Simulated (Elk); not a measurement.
Where the states of TmN lie

```xyz
2
Lattice="0.0000 2.4045 2.4045 2.4045 0.0000 2.4045 2.4045 2.4045 0.0000" Properties=species:S:1:pos:R:3 pbc="T T T"
Tm    0.0000    0.0000    0.0000
N     2.4045    2.4045    2.4045
```

The geometry is COD entry 9008751, unchecked; take it as a test cell.

Where the f shell is localised, expect the real compound to differ from this run without U.

Runs of this kind can end on a higher state of the open shell or of the magnetic order, so this needn't be the ground state of the method.

Spin–orbit coupling is left out, though it moves levels of the heavy atoms by tenths of an eV or more.

Theory: DFT, PBE, all-electron APW+lo, Dirac cores, scalar-relativistic bands (Elk 11.2.3 with local patches).

The runs use a Γ-centred 10×10×10 k mesh, Fermi–Dirac smearing of 0.0272 eV, R·Kmax = 8 on the mean sphere radius, lmax = 10, spin-polarised from start moments Tm1 up, ending with a cell moment of 1.90 μB; no run of a second program bears this one out, and levels, gaps and moments can depend on Elk's basis and start.

States per eV and cell, averaged over 0.4 eV, from -4.8 to 3.9 eV, with energies (bin centres) from the Fermi level; empty bins are left out. The partial columns, the largest 4 alone, are parts inside the muffin-tin spheres by angular momentum, or the part between the spheres (interstitial), summed over atoms of an element and both spins.

| E (eV) | spin-up | spin-down | Tm f | N p | interstitial | Tm d |
| --- | --- | --- | --- | --- | --- | --- |
| -4.7 | 0.01 | 0.00 | 0.00 | 0.00 | 0.01 | 0.00 |
| -4.3 | 0.12 | 0.06 | 0.00 | 0.06 | 0.09 | 0.02 |
| -3.9 | 0.38 | 0.23 | 0.02 | 0.20 | 0.27 | 0.05 |
| -3.5 | 0.67 | 0.50 | 0.06 | 0.41 | 0.50 | 0.09 |
| -3.1 | 0.70 | 0.66 | 0.11 | 0.49 | 0.54 | 0.10 |
| -2.7 | 0.69 | 0.57 | 0.30 | 0.40 | 0.40 | 0.08 |
| -2.3 | 4.53 | 0.57 | 2.93 | 1.04 | 0.80 | 0.24 |
| -2.0 | 4.65 | 1.90 | 3.39 | 1.51 | 1.15 | 0.34 |
| -1.6 | 7.56 | 2.52 | 7.46 | 1.22 | 1.00 | 0.25 |
| -1.2 | 4.20 | 0.78 | 3.69 | 0.61 | 0.47 | 0.14 |
| -0.8 | 1.42 | 3.40 | 4.02 | 0.37 | 0.29 | 0.10 |
| -0.4 | 0.72 | 5.94 | 5.93 | 0.33 | 0.28 | 0.09 |
| 0.0 | 0.25 | 5.60 | 5.33 | 0.20 | 0.22 | 0.08 |
| 0.4 | 0.04 | 2.74 | 2.39 | 0.18 | 0.13 | 0.05 |
| 0.7 | 0.01 | 0.43 | 0.28 | 0.08 | 0.05 | 0.02 |
| 1.1 | 0.03 | 0.06 | 0.03 | 0.02 | 0.03 | 0.02 |
| 1.5 | 0.07 | 0.05 | 0.01 | 0.01 | 0.05 | 0.04 |
| 1.9 | 0.11 | 0.09 | 0.01 | 0.02 | 0.08 | 0.07 |
| 2.3 | 0.14 | 0.12 | 0.02 | 0.03 | 0.11 | 0.10 |
| 2.7 | 0.18 | 0.16 | 0.02 | 0.04 | 0.14 | 0.13 |
| 3.1 | 0.23 | 0.20 | 0.02 | 0.05 | 0.18 | 0.17 |
| 3.4 | 0.31 | 0.26 | 0.03 | 0.07 | 0.23 | 0.23 |
| 3.8 | 0.37 | 0.34 | 0.03 | 0.09 | 0.29 | 0.30 |

Task: Which of the resolved shells contributes most within 0.3 eV of the Fermi level?

Result: Tm f, with 90 % of all states there; N p follows with 4 %.

Task: Where is the centre of the filled Tm f states between -15 eV and the top of the filled states?

Result: -1.23 eV from the Fermi level.

Time and hardware: a run of the Elk calculation behind this (2 atoms in its input) took 4.8 min of wall time on one thread of Intel Xeon Platinum 8488C (Sapphire Rapids). Command: `OMP_NUM_THREADS=1 elk`. The host was shared, so the time is rough.
